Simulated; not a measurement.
**Ir: the effect of functional**

Crystal: Ir.

```
CELL_PARAMETERS angstrom
2.71419 0.00000 0.00000
-1.35710 2.35056 0.00000
0.00000 0.00000 4.40198
ATOMIC_POSITIONS crystal
Ir 0.33333 0.66667 0.25000
Ir 0.66667 0.33333 0.75000
```

This isn't the form of Ir at room conditions, which is fcc.

The cell isn't the ideal one: volume scaled by 0.96.

Alike in all runs:

| Item | Value |
| --- | --- |
| Program | unnamed code |
| Task | single point |
| Potentials or basis | all-electron LAPW, scalar-relativistic |
| Cutoff | 286 eV (chosen from the basis error) |
| Basis error allowed | 0.001 eV/atom |
| k mesh | 11 × 11 × 6 |
| Occupations | fermi-dirac, width 0.05 eV |
| Spin | no spin polarisation |

One run gave: pressure -3.8 GPa. Which functional did it use?
A. r2SCAN
B. PBEsol
C. LDA

C.

```csv
functional,pressure (GPa)
LDA,-3.8
PBEsol,2.1
r2SCAN,6.4
```

Wall times with 2 atoms in the input: PBEsol single point, 39 s; r2SCAN single point, 40 s; LDA single point, 40 s. They ran on one thread of Intel Xeon at 2.7 GHz. This isn't a like-for-like benchmark. The hosts were shared with other jobs. The program was a development build.
